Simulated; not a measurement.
BeH2O2: do the settings matter for the field gradients?

Cell: a COD entry, atoms as given.

Space group P2_12_12_1 (No. 19); a = 4.5259, b = 4.6314, c = 7.0193 Å.

| site | Wyckoff | site symmetry | x | y | z |
| --- | --- | --- | --- | --- | --- |
| Be | 4a | 1 | 0.0340 | 0.7046 | 0.6274 |
| H5 | 4a | 1 | 0.2740 | 0.0940 | 0.5640 |
| H9 | 4a | 1 | 0.3520 | 0.4270 | 0.7786 |
| O13 | 4a | 1 | 0.1892 | 0.1081 | 0.0450 |
| O17 | 4a | 1 | 0.1527 | 0.4120 | 0.7276 |

One atom of each set is listed.

Reference run. Level of theory: DFT, PBE, plane waves and PAW, scalar-relativistic, 420 eV cutoff, Γ-centred 5×5×4 k-points, Fermi–Dirac smearing 0.02 eV.

**Question.** The input is changed as follows: `crystal.lattice`: [[4.5259, 0.0, 0.0], [0.0, 4.6314, 0.0], [0.0, 0.0, 7.0193]] → [[3.16813, 0.0, 0.0], [0.0, 3.24198, 0.0], [0.0, 0.0, 4.91351]]; `scf.max_iter`: not typed → 80. What happens to V_zz (10²¹ V/m²) and η?

**Answer.** 

| site | V_zz reference | η reference | V_zz changed | η changed |
| --- | --- | --- | --- | --- |
| Be | -0.063 | 0.95 | -0.13 | 0.44 |
| H5 | 4.30 | 0.05 | 31.2 | 0.03 |
| H9 | 3.89 | 0.05 | 29.3 | 0.03 |
| O13 | 10.63 | 0.51 | 6.83 | 0.79 |
| O17 | 10.73 | 0.50 | 7.16 | 0.64 |

The largest change of V_zz along a kept axis is on H5, from 4.30 to 31.2. On O17, O13 V_xx and V_yy change places (or their axes turn by over 50°), so the two values of η hide a larger change. On Be the largest principal value lies along another axis in the second run, so the two V_zz can't be compared directly. At these positions the changed run has forces up to 43.4 eV/Å, so its atoms aren't at their own equilibrium. Its pressure is 1024 GPa, against 5 GPa in the reference run. SCF iterations: 7 and 7. The changed input holds a lattice far too small, so its numbers aren't properties of the crystal.

On the reference run: At this cell the principal stresses reach 7 GPa in size with PBE, which can matter for small gradients. The largest force is 0.9 eV/Å, so the atoms aren't at the calculated equilibrium and relaxing them would move these values.

Run times: of two timed runs behind this (inputs of 20 atoms), the shorter took 17 s of wall time and the longer 35 s, on one thread of Arm Neoverse V1. Launch command: `dft run input.yaml --threads 1 --pin off --max-ram 2560MiB --backend cpu --events-out ev --progress --plain --runs-dir out`. The hosts were shared, and the program was a development build.
